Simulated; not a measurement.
## YSe in the rocksalt structure

**What was measured.** A cell as deposited of cubic YSe (space group Fm-3m), temperature not stated, from the Crystallography Open Database (1987), has a = 5.703 Å and 23.19 Å³/atom.

Computed with an electronic-structure code (plane waves, PAW, 420 eV cutoff): PBE, scalar-relativistic, no spin polarisation, 10×10×10 k-mesh, Gaussian smearing of 0.05 eV. The datasets are the program's generated set soft_2.

```xyz
2
Lattice="0.0000 2.8849 2.8849 2.8849 0.0000 2.8849 2.8849 2.8849 0.0000" Properties=species:S:1:pos:R:3 pbc="T T T"
Y     2.8849    2.8849    2.8849
Se    0.0000    0.0000    0.0000
```

The start was a prototype's sites filled with these elements; the Crystallography Open Database holds the compound in this structure.

The cell above was scaled in volume, its shape and atoms being fixed by the lattice's symmetry. Energies are counted from the cell above.

```
V (Å³/atom)  ΔE (meV/atom)  P (GPa)
      22.69           19.6      5.0
      23.05           10.1      3.5
      23.53            2.4      1.7
      24.01            0.0      0.0
      24.49            2.3     -1.5
      24.97            8.8     -2.8
      25.69           25.4     -4.6
      26.41           49.3     -6.0
```

**Question.** What do the points give for the equilibrium volume, the bulk modulus and its pressure derivative (third-order Birch–Murnaghan)?

**Answer.** V0 = 24.01 Å³/atom, B0 = 78 GPa, B0′ = 4.5.

B0·V0 = 78.2 GPa × 24.01 Å³ = 11.72 eV/atom sets the scale: near the minimum ΔE ≈ ½ B0 V0 x², with x = V/V0 − 1, and a pressure of 0.8 GPa squeezes the volume by about 1 %. At the ends of the curve: x = −5.5 % predicts 17.7 meV/atom and the run gives 19.6; x = +10.0 % predicts 58.7 meV/atom and the run gives 49.3. Compression costs more and expansion less than the parabola says, since the crystal stiffens as it shrinks; B0′ measures that.

**Comparison.** The computed cell (5.770 Å, 24.01 Å³/atom) differs from the database's by +3.6 % in volume, about +1.2 % in length. PBE usually overestimates volumes by a few per cent.

The cell is a metal with an odd number of electrons, and spin polarisation wasn't tried.

Timing: 8 of the runs behind this (PBE single point; inputs of 2 atoms) took 1.7 to 14 s of wall time each (median 2 s), on 2 threads of Intel Xeon at 2.7 GHz. Launch command: `dft run input.yaml --threads 2 --pin off --max-ram 2662MiB --backend cpu --events-out ev --progress --plain --runs-dir out`. The hosts were shared, and the program was a development build.
